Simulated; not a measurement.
# GdOF: what a change of hamiltonian.xc does

Level of theory: PBEsol+U (Gd 6 eV), collinear spin, scalar-relativistic; plane waves to 420 eV (PAW set soft_2), k-mesh 6×6×6. These are the settings of the reference run.

Cell:

```
CELL_PARAMETERS angstrom
1.92253 1.10997 6.40198
-1.92253 1.10997 6.40198
0.00000 -2.21994 6.40198
ATOMIC_POSITIONS crystal
F 0.37004 0.37004 0.37004
F 0.62996 0.62996 0.62996
Gd 0.24126 0.24126 0.24126
Gd 0.75874 0.75874 0.75874
O 0.12192 0.12192 0.12192
O 0.87808 0.87808 0.87808
```

The reference run of this cell is solved again as a single point with these keys changed:

| key | reference run | changed run |
| --- | --- | --- |
| hamiltonian.xc | pbesol | rpbe |

Question: Does this change matter?

Answer: 

| quantity | reference run | changed run |
| --- | --- | --- |
| pressure (GPa) | 0.0 | 10.2 |
| largest force (eV/Å) | 0.00 | 0.05 |
| gap on the mesh (eV) | 4.60 | 4.82 |
| moment of the cell (μB) | 14.00 | 14.00 |

The Hamiltonian isn't the same, so energies aren't compared. It took 15 iterations.

Caveats: the reference run: open f or d shells may hold a state above the lowest; a single point, atoms not relaxed again; semilocal functionals make gaps too small and can close them.

Cost: of two timed runs behind this (inputs of 6 atoms), the shorter needed 2.6 s of wall time and the longer 12 s, on 8 threads of Intel Xeon 6975P-C (Granite Rapids). Of these: PBEsol+U cell relaxation, 12 s. The hosts were shared with other jobs. The program was a development build.
